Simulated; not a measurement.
## Calculated ¹⁷O NMR of the central transition for H5ClO2

Cell: an entry of the Crystallography Open Database (COD), ions relaxed with PBE at fixed cell.

Space group P2_1/c (No. 14); a = 3.9910, b = 12.0550, c = 6.6980 Å, β = 100.58°.

```csv
site,Wyckoff,site symmetry,x,y,z
H1,4e,1,0.3591,0.1515,0.9019
H5,4e,1,0.2087,0.1030,0.4056
H9,4e,1,0.6832,0.1982,0.0648
H13,4e,1,0.4164,0.1002,0.1532
H17,4e,1,0.2176,0.9819,0.3069
Cl,4e,1,0.0062,0.3285,0.1502
O25,4e,1,0.3100,0.0584,0.3075
O29,4e,1,0.5381,0.1310,0.0232
```

One atom of each set is listed.

Method: Kohn–Sham DFT, PBE, plane waves and PAW, scalar-relativistic, 420 eV cutoff, Γ-centred 6×2×4 k-points, Fermi–Dirac smearing 0.02 eV.

¹⁷O has I = 5/2 and Q = -25.58 mb (Pyykkö 2018); at 23.5 T its Larmor frequency is ν₀ = 135.7 MHz. Only the quadrupole interaction is simulated: positions count from each site's isotropic chemical shift, and J coupling is left out, as are shift anisotropy and dipolar coupling, which fast spinning averages.

Simulated pattern of one O site (fast magic-angle spinning, Gaussian broadening 0.5 kHz):

offset (kHz), height and a bar:
```
   -11.02          0 
   -10.54          5 #
   -10.05          9 ###
    -9.56          9 ###
    -9.07         10 ###
    -8.59         13 ####
    -8.10         27 ########
    -7.61         34 ##########
    -7.13         38 ###########
    -6.64         44 #############
    -6.15         66 ####################
    -5.66        100 ##############################
    -5.18         81 ########################
    -4.69         73 ######################
    -4.20         73 ######################
    -3.72         83 #########################
    -3.23         98 #############################
    -2.74         79 ########################
    -2.25         63 ###################
    -1.77         55 #################
    -1.28         50 ###############
    -0.79         43 #############
    -0.30         17 #####
     0.18          1
```

(1) Which |C_Q| and η does the pattern imply?

Answers

(1) The pattern spans 10.2 kHz before broadening and its centre of gravity is at -4.38 kHz, which fixes P_Q; the places of the horns and steps fix η. That gives P_Q = 9.96 MHz, |C_Q| = 9.58 MHz and η = 0.49, the values that the calculation gives site O25 (3 H at 0.99–1.29 Å). The other sites have |C_Q| = 7.95 MHz. The sign of C_Q can't be read from the pattern.

At O25 V_zz stands upright on the plane through its three neighbours (within 7°).

The relaxation (12 steps) took 5.8 min of wall time (5.8 min of CPU time) and 0.87 GiB at its peak, on 1 thread of Arm Neoverse V1 (aarch64; 8 cores open to the job, memory cap 3.0 GiB, no GPU), a shared host with a load of 0.5 a core.
